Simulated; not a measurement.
**EuAgBi (P6_3/mmc): the equilibrium volume**

At what volume is EuAgBi (P6_3/mmc) free of pressure?

Method: DFT PBE, scalar-relativistic, plane waves, PAW.

### Step 1. The starting structure

The structure is hexagonal, space group P6_3/mmc (No. 194). Conventional cell: a = 4.893 Å, b = 4.893 Å, c = 8.166 Å, α = 90.00°, β = 90.00°, γ = 120.00°. Around Eu (site symmetry -3m) lie 6 Ag at 3.49 Å and 6 Bi at 3.49 Å. Ag (site symmetry -6m2) has 3 Bi at 2.83 Å and 6 Eu at 3.49 Å in its first shell of neighbours. Around Bi (site symmetry -6m2) lie 3 Ag at 2.83 Å and 6 Eu at 3.49 Å.

Coordinates:

```cif
data_structure
_symmetry_space_group_name_H-M 'P6_3/mmc'
_symmetry_Int_Tables_number 194
_cell_length_a 4.8932
_cell_length_b 4.8932
_cell_length_c 8.1660
_cell_angle_alpha 90.000
_cell_angle_beta 90.000
_cell_angle_gamma 120.000
_cell_volume 169.33
loop_
_atom_site_label
_atom_site_type_symbol
_atom_site_symmetry_multiplicity
_atom_site_Wyckoff_symbol
_atom_site_fract_x
_atom_site_fract_y
_atom_site_fract_z
_atom_site_occupancy
Eu1 Eu 2 a 0.00000 0.00000 0.00000 1
Ag1 Ag 2 d 0.33333 0.66667 0.75000 1
Bi1 Bi 2 c 0.33333 0.66667 0.25000 1
```

Starting moments: Eu 7.00 μB.

### Step 2. The first run (PBE, 6×6×2 mesh)

Contents of input.yaml:

```yaml
crystal:
  lattice:
    - [4.89320432, 0.0, 0.0]
    - [-2.44660216, 4.23763925, 0.0]
    - [0.0, 0.0, 8.16603966]
  atoms:
    - { symbol: Eu, position: [0.0, 0.0, 0.0], spin: 7.0 }
    - { symbol: Eu, position: [0.0, 0.0, 0.5], spin: 7.0 }
    - { symbol: Ag, position: [0.3333333333, 0.6666666667, 0.75] }
    - { symbol: Ag, position: [0.6666666667, 0.3333333333, 0.25] }
    - { symbol: Bi, position: [0.3333333333, 0.6666666667, 0.25] }
    - { symbol: Bi, position: [0.6666666667, 0.3333333333, 0.75] }
basis:
  ecutwfc: 420
kpoints:
  mp_grid: { grid: [6, 6, 2] }
hamiltonian:
  xc: pbe
scf:
  occupations: { method: gaussian, width: 0.1 }
  lower_state_search: "off"
output:
  forces: true
  stress: true
  eigenvalues: true
  populations: true
  hubbard: { sites: [{ species: Eu, l: f }] }
magnetization:
  spin_polarized: true
```

Run with:

```console
$ dft run input.yaml --threads 8 --pin off --max-ram 14336MiB --backend cpu --events-out ev --progress --plain --runs-dir out
```

Standard output, shortened:

```text
Warning: RAYON_NUM_THREADS=8 ignored (pool sized by the plan → 8); use --threads N
Eu: projections on atomic orbitals take those of the free atom [Kr 4d10] 4f7 5s2 5p6 5d0 6s2, of charge +0.00 (hamiltonian.pseudopotentials.projection_atoms); the dataset's partial waves leave at most 1.0e-3 of an orbital's norm unspanned inside its sphere
[...]
Pseudopotentials: kind: paw
Pseudopotential: Eu, paw, valence charge 17, recommended cutoff 420 eV (normal), Eu.paw
Pseudopotential: Ag, paw, valence charge 19, recommended cutoff 420 eV (normal), Ag.paw
Pseudopotential: Bi, paw, valence charge 15, recommended cutoff 420 eV (normal), Bi.paw
Functional definition: PBE
[...]
Crystal: 6 atoms, lattice volume = 169.328 Å³
Basis set: ecut = 420 eV, 3333 PW (Γ), exchange–correlation on 72×72×120 points (8 copies of the dense FFT grid, shifted against one another)
Bands: 70, of which v1, the nominal top of the filled ones, is band 51 counted from 1 (50 counted from 0)
Symmetry: 24 space group operations
Space group: P63/mmc (ITA 194), of the structure as read, at distance tolerance 5.5e-5 Å
Magnetic group: BNS 194.263 (UNI 1493), of the structure as read, at distance tolerance 5.5e-5 Å
k-points: 14 of 72
[...]
Starting moments: Σ|m| = 14 μB on 2 of 6 sites
[...]
  atom   1  Eu    -0.00000000     0.00000000    -0.00000000
  atom   2  Eu    -0.00000000    -0.00000000     0.00000000
  atom   3  Ag     0.00000000    -0.00000000     0.00000000
  atom   4  Ag    -0.00000000     0.00000000     0.00000000
  atom   5  Bi     0.00000000    -0.00000000     0.00000000
  atom   6  Bi     0.00000000     0.00000000     0.00000000
[...]
--- Stress (GPa, compression-positive) ---
        1.595334       0.000000       0.000000
        0.000000       1.595334       0.000000
        0.000000       0.000000       0.444850
  P = ⅓ Tr σ = 1.2118 GPa (12.118 kbar)
--- Band table (eV; the first three rows and the last of 28) ---
[...]
--- Löwdin populations: 6 sites ---
  site symbol       q [e]    m [muB]
     0     Eu     16.9718     7.0713
     1     Eu     16.9718     7.0713
     2     Ag     18.4639     0.0016
     3     Ag     18.4639     0.0016
     4     Bi     15.4307    -0.0979
     5     Bi     15.4307    -0.0979
  spilling = 0.002621 (of n_electrons = 102.000000)
--- Occupation matrices: 2 shells (Löwdin-built; ε = 2.00e-2, provisional) ---
  Eu0 f_4F: site group D3d (-3m)
  Eu0 f_4F up     Tr n = 6.8717  λ = 0.951 0.981 0.981 0.984 0.989 0.989 0.995  [y(3x2-y2) 0.66 A2u(1.00) | 6× xz2 0.17 Eu(0.67)]
  Eu0 f_4F dn     Tr n = 0.0227  λ = 0.001 0.002 0.003 0.003 0.004 0.005 0.005  [7× z3 0.14 Eu(0.57)]
  Eu1 f_4F: site group D3d (-3m)
  Eu1 f_4F up     Tr n = 6.8717  λ = 0.951 0.981 0.981 0.984 0.989 0.989 0.995  [y(3x2-y2) 0.66 A2u(1.00) | 6× xz2 0.17 Eu(0.67)]
  Eu1 f_4F dn     Tr n = 0.0227  λ = 0.001 0.002 0.003 0.003 0.004 0.005 0.005  [7× z3 0.14 Eu(0.57)]
  Tr n, λ and their labels are of the run-group-symmetrised matrices; stabiliser: 24 of 48 elements of G0×{1,Θ} (closed), max defect 4.2e-15 at τ = 4.2e-3
```

It took 5.1 s on 8 threads of Arm Neoverse V2, shared host; peak memory 0.97 GiB.

Result: volume 28.221 Å³/atom, pressure 1.21 GPa, no gap, spin moments in the atoms' spheres Eu 6.87 μB.

### Step 3. Relaxing cell and atoms

input.yaml, as its differences from that of step 2:

```diff
@@ -6,4 +6,4 @@
   atoms:
-    - { symbol: Eu, position: [0.0, 0.0, 0.0], spin: 7.0 }
-    - { symbol: Eu, position: [0.0, 0.0, 0.5], spin: 7.0 }
+    - { symbol: Eu, position: [0.0, 0.0, 0.0], spin: 7.56 }
+    - { symbol: Eu, position: [0.0, 0.0, 0.5], spin: 7.56 }
     - { symbol: Ag, position: [0.3333333333, 0.6666666667, 0.75] }
@@ -15,3 +15,3 @@
 kpoints:
-  mp_grid: { grid: [6, 6, 2] }
+  mp_grid: { grid: [9, 9, 4] }
 hamiltonian:
@@ -19,3 +19,3 @@
 scf:
-  occupations: { method: gaussian, width: 0.1 }
+  occupations: { method: gaussian, width: 0.05 }
   lower_state_search: "off"
@@ -29 +29,6 @@
   spin_polarized: true
+relax:
+  adjacent_minimum: "off"
+  f_tol: 0.005
+  max_steps: 80
+  cell: { stress_tol: 0.05 }
```

Run with:

```console
$ dft run input.yaml --threads 8 --pin off --max-ram 14336MiB --backend cpu --events-out ev --progress --plain --runs-dir out
```

Standard output:

```text
Warning: RAYON_NUM_THREADS=8 ignored (pool sized by the plan → 8); use --threads N
Eu: projections on atomic orbitals take those of the free atom [Kr 4d10] 4f7 5s2 5p6 5d0 6s2, of charge +0.00 (hamiltonian.pseudopotentials.projection_atoms); the dataset's partial waves leave at most 1.0e-3 of an orbital's norm unspanned inside its sphere
Engine: dft, aarch64-unknown-linux-gnu
[... 5 set-up lines as earlier in the session ...]
  parameter kappa = 0.804
  parameter beta = 0.06672455060314922
  exchange = pbe_x(kappa = kappa, mu = beta*pi^2/3)
  correlation = pbe_c(beta = beta)
Crystal: 6 atoms, lattice volume = 169.328 Å³
Basis set: ecut = 420 eV, 3333 PW (Γ), exchange–correlation on 72×72×120 points (8 copies of the dense FFT grid, shifted against one another)
Bands: 71, of which v1, the nominal top of the filled ones, is band 51 counted from 1 (50 counted from 0)
[... 2 set-up lines as earlier in the session ...]
Magnetic group: BNS 194.263 (UNI 1493), of the structure as read, at distance tolerance 5.5e-5 Å
k-points: 36 of 324
Non-local potential: Eu, projectors of the file, l = 0: 3, l = 1: 2, l = 2: 2, l = 3: 3
Non-local potential: Ag, projectors of the file, l = 0: 3, l = 1: 2, l = 2: 2, l = 3: 1
Non-local potential: Bi, projectors of the file, l = 0: 2, l = 1: 2, l = 2: 2, l = 3: 2
PAW form: soft (Blöchl's): semilocal exchange-correlation on the pseudo side does not see the compensation charge
PAW one-centre angular grid: Eu, 590 points (default); XC on 64 Gauss nodes
PAW one-centre angular grid: Ag, 590 points (default); XC on 64 Gauss nodes
PAW one-centre angular grid: Bi, 590 points (default); XC on 64 Gauss nodes
Initial density: superposition of atomic densities (chi_scale 0.1, normalization cell)
Starting moments: Σ|m| = 15.12 μB on 2 of 6 sites
Initial wavefunctions: pseudopotential atomic-orbital guess
Functional: x = pbe(κ = 0.804, μ = 0.2195149727645171), c = pbe(β = 0.06672455060314922)
SCF iter   1: F=—  HF=-57508.131533 eV  |F-HF|=—  |Δ(HF+E_count)|=         —  Δρ=2.15e-1 (↑2.15e-1 ↓1.56e-1)  dr2=1.28e1  dr2_m=5.24e1  M=14.246 μB ∫|m|=15.019 μB  β_m=1.00  ethr=3.10e-3  ⟨swp⟩=5.7  Hψ=16603  notcnv=0  defer=7
preconditioner: auto → Kerker (q_TF=auto, 2.507 Å⁻¹)  [metal: Δε(μ)=0.006 eV  Ē_g=12.793 eV  σ=0.050 eV  W_gap=0.07  n_scr=36 (ndim 8)  ℏωp=25.8 eV  f_vac=0.000  D(μ)=1.58/eV (n_scr^D=2)]
spin=Collinear: Kerker preconditioning applied to the charge; magnetization (m = ρ↑ − ρ↓) channel mixes plain (no charge-response kernel on spin).
SCF iter   2: F=—  HF=-57493.914207 eV  |F-HF|=—  |Δ(HF+E_count)|=    1.42e1  Δρ=4.09e-2 (↑4.09e-2 ↓2.23e-2)  dr2=2.24e0  dr2_m=1.29e0  M=14.034 μB ∫|m|=14.545 μB  β_m=1.00  ethr=3.10e-3  ⟨swp⟩=3.2  Hψ=12261  notcnv=0  defer=484
preconditioner: auto → Resta (q_TF=auto, 2.507 Å⁻¹)  ε∞=4.8  [insulator: Δε(μ)=0.059 eV  Ē_g=13.294 eV  σ=0.050 eV  W_gap=0.58  n_scr=36 (ndim 8)  ℏωp=25.8 eV  f_vac=0.000  D(μ)=0.59/eV (n_scr^D=2)  ε∞_Penn≈4.8]
spin=Collinear: Resta preconditioning applied to the charge; magnetization (m = ρ↑ − ρ↓) channel mixes plain (no charge-response kernel on spin).
SCF iter   3: F=—  HF=-57499.014895 eV  |F-HF|=—  |Δ(HF+E_count)|=    5.10e0  Δρ=7.98e-3 (↑7.98e-3 ↓5.72e-3)  dr2=3.03e-1  dr2_m=1.34e-2  M=14.011 μB ∫|m|=14.349 μB  β_m=1.00  ethr=2.20e-3  ⟨swp⟩=3.7  Hψ=12025  notcnv=0  defer=481
SCF iter   4: F=—  HF=-57504.340691 eV  |F-HF|=—  |Δ(HF+E_count)|=    5.33e0  Δρ=5.49e-3 (↑5.49e-3 ↓4.35e-3)  dr2=4.07e-2  dr2_m=2.53e-2  M=13.987 μB ∫|m|=14.273 μB  β_m=0.30  ethr=2.97e-4  ⟨swp⟩=3.8  Hψ=11019  notcnv=0  defer=493
SCF iter   5: F=—  HF=-57508.138311 eV  |F-HF|=—  |Δ(HF+E_count)|=    3.80e0  Δρ=5.40e-3 (↑1.90e-3 ↓5.40e-3)  dr2=1.84e-2  dr2_m=1.96e-2  M=13.998 μB ∫|m|=14.282 μB  β_m=1.00  ethr=3.99e-5  ⟨swp⟩=2.8  Hψ=11035  notcnv=0  defer=484
SCF iter   6: F=—  HF=-57509.664276 eV  |F-HF|=—  |Δ(HF+E_count)|=    1.53e0  Δρ=1.96e-2 (↑1.96e-2 ↓1.63e-3)  dr2=5.40e-1  dr2_m=1.68e-1  M=13.874 μB ∫|m|=14.094 μB  β_m=0.30  ethr=1.81e-5  ⟨swp⟩=4.1  Hψ=11429  notcnv=0  defer=498
SCF iter   7: F=—  HF=-57510.160633 eV  |F-HF|=—  |Δ(HF+E_count)|=   4.96e-1  Δρ=1.34e-3 (↑7.38e-4 ↓1.34e-3)  dr2=2.26e-3  dr2_m=1.10e-3  M=13.987 μB ∫|m|=14.258 μB  β_m=1.00  ethr=1.81e-5  ⟨swp⟩=3.5  Hψ=10084  notcnv=0  defer=494
SCF iter   8: F=—  HF=-57510.464173 eV  |F-HF|=—  |Δ(HF+E_count)|=   3.04e-1  Δρ=9.20e-3 (↑9.20e-3 ↓4.03e-4)  dr2=1.43e-1  dr2_m=3.08e-2  M=13.958 μB ∫|m|=14.200 μB  β_m=0.30  ethr=2.21e-6  ⟨swp⟩=3.8  Hψ=11880  notcnv=0  defer=494
SCF iter   9: F=—  HF=-57510.574140 eV  |F-HF|=—  |Δ(HF+E_count)|=   1.10e-1  Δρ=8.22e-4 (↑7.61e-4 ↓8.22e-4)  dr2=3.63e-3  dr2_m=1.59e-4  M=13.988 μB ∫|m|=14.262 μB  β_m=1.00  ethr=2.21e-6  ⟨swp⟩=2.9  Hψ=9389  notcnv=0  defer=492
SCF iter  10: F=—  HF=-57510.639425 eV  |F-HF|=—  |Δ(HF+E_count)|=   6.53e-2  Δρ=1.22e-3 (↑1.22e-3 ↓3.47e-4)  dr2=1.15e-3  dr2_m=9.39e-4  M=13.998 μB ∫|m|=14.282 μB  β_m=1.00  ethr=2.21e-6  ⟨swp⟩=2.0  Hψ=8815  notcnv=0  defer=492
SCF iter  11: F=—  HF=-57510.671923 eV  |F-HF|=—  |Δ(HF+E_count)|=   3.25e-2  Δρ=6.62e-4 (↑6.62e-4 ↓2.10e-4)  dr2=9.93e-4  dr2_m=1.08e-4  M=13.997 μB ∫|m|=14.278 μB  β_m=1.00  ethr=1.12e-6  ⟨swp⟩=2.3  Hψ=7394  notcnv=0  defer=492
SCF iter  12: F=—  HF=-57510.690433 eV  |F-HF|=—  |Δ(HF+E_count)|=   1.85e-2  Δρ=1.62e-4 (↑1.62e-4 ↓1.54e-4)  dr2=6.17e-7  dr2_m=3.86e-5  M=13.994 μB ∫|m|=14.271 μB  β_m=0.30  ethr=9.74e-7  ⟨swp⟩=2.5  Hψ=8702  notcnv=0  defer=492
Mixer restart at iter 12: flushing history
spin-set hold released at iteration 12 (site moments contracting): the magnetisation degrees of freedom join the quasi-Newton model from the next iteration; the mixer history was flushed
SCF iter  13: F=—  HF=-57510.698812 eV  |F-HF|=—  |Δ(HF+E_count)|=   8.38e-3  Δρ=1.85e-4 (↑1.11e-4 ↓1.85e-4)  dr2=8.28e-5  dr2_m=1.46e-5  M=13.995 μB ∫|m|=14.272 μB  β_m=0.65  ethr=6.05e-10  ⟨swp⟩=3.5  Hψ=11448  notcnv=0  defer=492
SCF iter  14: F=—  HF=-57510.708913 eV  |F-HF|=—  |Δ(HF+E_count)|=   1.01e-2  Δρ=2.57e-3 (↑2.57e-3 ↓9.22e-5)  dr2=9.98e-3  dr2_m=2.67e-3  M=13.982 μB ∫|m|=14.250 μB  β_m=0.41  ethr=6.05e-10  ⟨swp⟩=4.8  Hψ=16635  notcnv=0  defer=497
SCF iter  15: F=—  HF=-57510.707520 eV  |F-HF|=—  |Δ(HF+E_count)|=   1.39e-3  Δρ=5.09e-4 (↑5.09e-4 ↓1.07e-4)  dr2=2.60e-4  dr2_m=1.45e-4  M=13.992 μB ∫|m|=14.267 μB  β_m=0.70  ethr=6.05e-10  ⟨swp⟩=4.4  Hψ=14505  notcnv=0  defer=497
SCF iter  16: F=—  HF=-57510.707507 eV  |F-HF|=—  |Δ(HF+E_count)|=   1.36e-5  Δρ=2.45e-4 (↑2.45e-4 ↓3.56e-5)  dr2=7.09e-5  dr2_m=3.00e-5  M=13.993 μB ∫|m|=14.269 μB  β_m=0.85  ethr=6.05e-10  ⟨swp⟩=3.0  Hψ=8438  notcnv=0  defer=497
SCF iter  17: F=—  HF=-57510.707507 eV  |F-HF|=—  |Δ(HF+E_count)|=   5.99e-7  Δρ=1.03e-5 (↑1.03e-5 ↓1.90e-6)  dr2=1.76e-7  dr2_m=4.32e-8  M=13.994 μB ∫|m|=14.271 μB  β_m=0.74  ethr=6.05e-10  ⟨swp⟩=2.9  Hψ=8401  notcnv=0  defer=497
iter 18 did not close the SCF: its close was put off until two iterations running show no level that it waits for move by more than its bar (scf_convergence_deferred on its scf_iter line)
SCF iter  18: F=-57510.707507 eV  HF=-57510.707507 eV  |F-HF|=6.08e-9  |Δ(HF+E_count)|=   2.16e-8  Δρ=1.83e-6 (↑1.83e-6 ↓1.30e-6)  dr2=1.06e-8  dr2_m=8.53e-10  M=13.994 μB ∫|m|=14.271 μB  β_m=0.74  ethr=9.80e-11  ⟨swp⟩=12.4  Hψ=25749  notcnv=0
iter 19 did not close the SCF: its close was put off until two iterations running show no level that it waits for move by more than its bar (scf_convergence_deferred on its scf_iter line)
SCF iter  19: F=-57510.707507 eV  HF=-57510.707507 eV  |F-HF|=2.61e-9  |Δ(HF+E_count)|=  5.53e-10  Δρ=1.08e-6 (↑1.08e-6 ↓5.85e-7)  dr2=3.78e-9  dr2_m=2.84e-10  M=13.994 μB ∫|m|=14.271 μB  β_m=0.81  ethr=1.04e-11  ⟨swp⟩=2.0  Hψ=15065  notcnv=0
SCF iter  20: F=-57510.707507 eV  HF=-57510.707507 eV  |F-HF|=1.46e-11  |Δ(HF+E_count)|=  7.28e-11  Δρ=1.89e-7 (↑1.89e-7 ↓6.03e-8)  dr2=5.65e-11  dr2_m=1.80e-11  M=13.994 μB ∫|m|=14.271 μB  ethr=3.70e-12  ⟨swp⟩=1.5  Hψ=11983  notcnv=0
SCF 1 converged in 20 iterations: F = -57510.707507 eV  dr2 = 5.65e-11
relax step   1: F+E_penalty+E_count = -57510.70750708 eV  Δ(F+E_penalty+E_count) = +0.000e0 eV  max|allowed force component| = 2.575e-16 eV/Å  Δτ_max = 0.0000 Å  P = +1.190 GPa  Ω = 169.328 Å³  (20 SCF iters, dr2 threshold 1.00e-7 eV, accepted)
[... 18 lines left out ...]
relax step   2: F+E_penalty+E_count = -57510.72099170 eV  Δ(F+E_penalty+E_count) = -1.348e-2 eV  max|allowed force component| = 7.710e-17 eV/Å  Δτ_max = 0.0000 Å  P = -0.325 GPa  Ω = 174.179 Å³  energy of the carried Pulay correction = -1.960e-3 eV  (9 SCF iters, dr2 threshold 6.00e-7 eV, accepted)
[... 13 lines left out ...]
relax step   3: F+E_penalty+E_count = -57510.72281592 eV  Δ(F+E_penalty+E_count) = -1.824e-3 eV  max|allowed force component| = 2.051e-16 eV/Å  Δτ_max = 0.0000 Å  P = -0.018 GPa  Ω = 173.110 Å³  energy of the carried Pulay correction = -1.537e-3 eV  (7 SCF iters, dr2 threshold 4.29e-7 eV, accepted)
[... 13 lines left out ...]
relax step   4: F+E_penalty+E_count = -57510.72430374 eV  Δ(F+E_penalty+E_count) = -1.488e-3 eV  max|allowed force component| = 2.020e-16 eV/Å  Δτ_max = 0.0000 Å  P = -0.021 GPa  Ω = 173.110 Å³  stress off target by 2.61e-2 GPa  SCF on the basis re-selected at this cell (its energy is not comparable with the rows above)  (8 SCF iters)
basis re-selected at this cell: Δ(F+E_penalty+E_count) = -1.488e-3 eV, ΔP = -0.003 GPa vs the last step (what re-selecting the basis moved, of the pressure what is left beyond the Pulay correction that the steps carried, after the strain that the cell walked since its last selection, with what the two solves' SCF thresholds leave and, on support functions, any second-order correction that the steps lacked; it is no measure of the basis error at this ecutwfc). This SCF's stress stands 2.61e-2 GPa from its target on what of the cell is left free (relax.cell.stress_tol is 5.00e-2 GPa) and its largest allowed force component is 2.02e-16 eV/Å (relax.f_tol is 5.00e-3 eV/Å): within both
SCF converged after 8 iterations
Magnetization: 13.9868 μB (57.9934 up, 44.0066 down)
Absolute magnetization: 14.2819 μB (∫|ρ↑−ρ↓|, with the PAW one-centre terms)
Spin contamination: 0.0631 ħ² per cell (⟨S²⟩ above its minimum at these occupations)
Per-site moments (μB) at R_I (Å): [(6.8861275114653075, 1.4483019138415765), (6.886127511465309, 1.4483019138415765), (0.0009945100286728465, 1.1777557636837892), (0.000994510028673098, 1.1777557636837892), (-0.03981110346211618, 1.1777557636837892), (-0.03981110346211598, 1.1777557636837892)]
Free energy (F): -57510.724304 eV
Harris-Foulkes:  -57510.724304 eV  (|F-HF|=2.18e-11)
Internal energy: -57510.722505 eV  (E = F + TS)
E sigma→0 (E₀):  -57510.723404 eV
Entropy (-TS):   -0.001799 eV (-0.300 meV/atom)
Fermi energy:    12.115546 eV
--- Per-component energies (eV) ---
  E_band       = -814.062303
  E_kinetic    = 2364.838042
  E_local      = -12671.066848  (includes V_loc(G=0)·N_el)
  E_nonlocal   = 2225.322781
  E_hartree    = 5136.884011
  E_xc         = -1025.685998
  E_vxc        = -1163.152837  (∫ρ·V_xc dr)
  E_paw        = -41909.929802  (= ΣΔE_a)
  E_vpaw       = -1843.770890  (= ΣTr[D̂ρ^β])
  E_aug_tail   = -0.000246  (compensation charges beyond the density's cutoff)
  E_ewald      = -11631.084444
  E_smearing   = -0.001799  (= −TS)
  E_closure    = -0.000000  (closes the sum)
  Σ components = -57510.724304   (vs F -57510.724304, Δ=0.00e0)
--- Forces (eV/Å), atoms counted from 1 ---
  atom   1  Eu     0.00000000     0.00000000     0.00000000
  atom   2  Eu     0.00000000     0.00000000     0.00000000
  atom   3  Ag     0.00000000    -0.00000000     0.00000000
  atom   4  Ag     0.00000000     0.00000000     0.00000000
  atom   5  Bi    -0.00000000    -0.00000000     0.00000000
  atom   6  Bi     0.00000000     0.00000000     0.00000000
  max |Σ_I F_I| component: 1.85e-17 eV/Å
--- Stress (GPa, compression-positive) ---
       -0.026134       0.000000       0.000000
        0.000000      -0.026134       0.000000
        0.000000       0.000000      -0.010470
  P = ⅓ Tr σ = -0.0209 GPa (-0.209 kbar)
--- Band table (eV; the first three rows and the last of 72) ---
  k-point 0 ↑: bands = ["-80.2740", "-80.2740", "-43.7811", "-43.7811", "-43.7810", "-43.7810", "-43.7049", "-43.7048", "-29.3466", "-29.3405", "-10.3485", "-10.3485", "-10.3432", "-10.3432", "-10.2703", "-10.2703", "-10.2674", "-10.2674", "-10.2443", "-10.2434", "-8.2744", "-8.1063", "-8.1063", "-8.0963", "-8.0875", "-8.0875", "0.8146", "1.3264", "6.6355", "6.6355", "6.7688", "6.7688", "7.2558", "7.2558", "7.3459", "7.4009", "7.4009", "7.6813", "8.1722", "10.9219", "10.9219", "11.2880", "11.3992", "11.5109", "11.5124", "11.5124", "11.8099", "11.8099", "11.8136", "11.8446", "11.8821", "11.8821", "11.8884", "11.8901", "11.8901", "11.8912", "12.4130", "12.5159", "12.6466", "12.8083", "12.8083", "13.0516", "13.0516", "14.0887", "14.0887", "15.4078", "15.4078", "15.8912", "15.8912", "16.4816", "16.6882"]
[... 3 lines left out ...]
--- Relaxed structure (3 steps of the walk, 3 accepted, 1 SCFs on fresh bases) ---
  F+E_penalty+E_count = -57510.72430374 eV   max|allowed force component| = 2.020e-16 eV/Å   (the final SCF, on the basis selected at the relaxed cell)
  cell:  # Å, volume = 173.1105 Å³
    - [4.94529168874523, 0.0, 0.0]
    - [-2.472645844372615, 4.282748231577416, 0.0]
    - [0.0, 0.0, 8.17351469684897]
  atoms:
    - { symbol: Eu, position: [-9.032005070685312e-35, -7.322206895530457e-35, -1.2795478725333414e-38] }
    - { symbol: Eu, position: [-9.744621129631652e-35, -6.943472056106467e-35, 0.5] }
    - { symbol: Ag, position: [0.3333333333333334, 0.6666666666666669, 0.75] }
    - { symbol: Ag, position: [0.6666666666666667, 0.3333333333333334, 0.25] }
    - { symbol: Bi, position: [0.3333333333333334, 0.6666666666666669, 0.25] }
    - { symbol: Bi, position: [0.6666666666666667, 0.3333333333333334, 0.75] }
--- Löwdin populations: 6 sites ---
  site symbol       q [e]    m [muB]
     0     Eu     16.9468     7.0838
     1     Eu     16.9468     7.0838
     2     Ag     18.4770     0.0020
     3     Ag     18.4770     0.0020
     4     Bi     15.4435    -0.1041
     5     Bi     15.4435    -0.1041
  spilling = 0.002602 (of n_electrons = 102.000000)
--- Occupation matrices: 2 shells (Löwdin-built; ε = 2.00e-2, provisional) ---
  Eu0 f_4F: site group D3d (-3m)
  Eu0 f_4F up     Tr n = 6.8784  λ = 0.965 0.978 0.978 0.985 0.989 0.989 0.994  [7× z3 0.14 Eu(0.57)]
  Eu0 f_4F dn     Tr n = 0.0219  λ = 0.001 0.002 0.003 0.003 0.004 0.005 0.005  [7× z3 0.14 Eu(0.57)]
  Eu1 f_4F: site group D3d (-3m)
  Eu1 f_4F up     Tr n = 6.8784  λ = 0.965 0.978 0.978 0.985 0.989 0.989 0.994  [7× z3 0.14 Eu(0.57)]
  Eu1 f_4F dn     Tr n = 0.0219  λ = 0.001 0.002 0.003 0.003 0.004 0.005 0.005  [7× z3 0.14 Eu(0.57)]
  Tr n, λ and their labels are of the run-group-symmetrised matrices; stabiliser: 24 of 48 elements of G0×{1,Θ} (closed), max defect 3.6e-15 at τ = 4.2e-3
```

Wall time 33 s (8 threads of Arm Neoverse V2, shared host); peak memory 1.3 GiB.

Relaxation path:

```csv
step,energy from step 1 (meV/atom),largest force component (eV/Å),pressure (GPa),volume (Å³/atom)
1,0.0,0.000,1.19,28.221
2,-2.2,0.000,-0.33,29.030
3,-2.6,0.000,-0.02,28.852
4,-2.8,0.000,-0.02,28.852
```

Step 1 is the start. Step 4 repeats the geometry before it on a plane-wave basis chosen anew for the final cell, which shifts the energy by -0.2 meV/atom.

Read off: volume 28.852 Å³/atom, pressure -0.02 GPa, no gap, spin moments in the atoms' spheres Eu 6.89 μB.

### Step 4. The cell, before and after

The cell before and after:

| cell as typed | before | after | change |
| --- | --- | --- | --- |
| a (Å) | 4.893 | 4.945 | +1.1 % |
| b (Å) | 4.893 | 4.945 | +1.1 % |
| c (Å) | 8.166 | 8.174 | +0.1 % |
| volume (Å³/atom) | 28.221 | 28.852 | +2.2 % |
| shortest distance (Å) | 2.825 | 2.855 | +1.1 % |
| space group | P6_3/mmc | P6_3/mmc | same |

### Step 5. Outcome

| quantity | value |
| --- | --- |
| volume | 28.852 Å³/atom |
| pressure | -0.02 GPa |
| conventional cell | a = 4.945 Å, b = 4.945 Å, c = 8.174 Å, α = 90.00°, β = 90.00°, γ = 120.00° |
| gap on the mesh | none (metal) |
| spin moments in spheres | Eu 6.89 μB |

Over the 2 runs shown the cell moved from 28.22 to 28.85 Å³/atom, a change of +2.2 %, where the pressure is zero within 0.02 GPa. Spin–orbit coupling is left out, though the cell holds Bi; in elements this heavy it can shift levels and gaps by tenths of an eV. No U acts on the 4f shell, so its levels can lie too near the Fermi level.
